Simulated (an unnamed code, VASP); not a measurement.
**CdSe: VASP beside the unnamed code**

INCAR

```
SYSTEM = CdSe
ALGO     = Fast           ! electronic algorithm
EDIFF    = 1E-7           ! SCF threshold, eV
ENCUT    = 520            ! plane-wave cutoff, eV
GGA      = PE             ! functional
ISIF     = 2              ! what is computed and relaxed
ISMEAR   = 0              ! smearing method
LASPH    = .TRUE.         ! aspherical terms in the spheres
LCHARG   = .FALSE.        ! write CHGCAR
LREAL    = .FALSE.        ! projectors in reciprocal space
LWAVE    = .FALSE.        ! write WAVECAR
NBANDS   = 16             ! bands
NELM     = 100            ! most SCF steps
PREC     = Accurate       ! precision mode
SIGMA    = 0.02           ! smearing width, eV
```

The input KPOINTS:

```
k-points
0
G
  10 10 10
  0 0 0
```

POSCAR

```
CdSe
1.0
    0.0000000000      3.0984146730      3.0984146730
    3.0984146730      0.0000000000      3.0984146730
    3.0984146730      3.0984146730      0.0000000000
Cd Se
1 1
Direct
    0.0000000000      0.0000000000      0.0000000000
    0.7500000000      0.7500000000      0.7500000000
```

Input for the unnamed code:

```yaml
crystal:
  lattice:
    - [0.0, 3.0984146737, 3.0984146737]
    - [3.0984146737, 0.0, 3.0984146737]
    - [3.0984146737, 3.0984146737, 0.0]
  atoms:
    - { symbol: Cd, position: [0.0, 0.0, 0.0] }
    - { symbol: Se, position: [0.75, 0.75, 0.75] }
kpoints:
  mp_grid: { grid: [10, 10, 10] }
hamiltonian:
  xc: pbe
scf:
  occupations: { method: gaussian, width: 0.02 }
  initial_density: { chi_scale: 0.0 }
output:
  forces: true
  eigenvalues: true
  stress: true
accuracy: medium
```

Measurements of this composition are mostly on another form, of space group No. 186.

Alike in both runs: task single point; functional PBE; k mesh 10 × 10 × 10; occupations gaussian, width 0.02 eV; no spin polarisation.

|  | VASP | unnamed code |
| --- | --- | --- |
| version | VASP 6.6.1 | unnamed code |
| potentials or method | VASP PAW PBE potentials, release 64 (Cd, Se) | scalar-relativistic, plane waves, PAW |
| plane-wave cutoff (eV) | 520 | 420 |
| valence electrons in the cell | 18 | 36 |

```tsv
	VASP	unnamed code	unnamed code less VASP
gap on the k mesh at the Fermi level (eV)	0.49	0.49	+0.001
pressure (GPa)	0.2	0.0	-0.25
```

The two sets of potentials don't hold the same shells in valence.
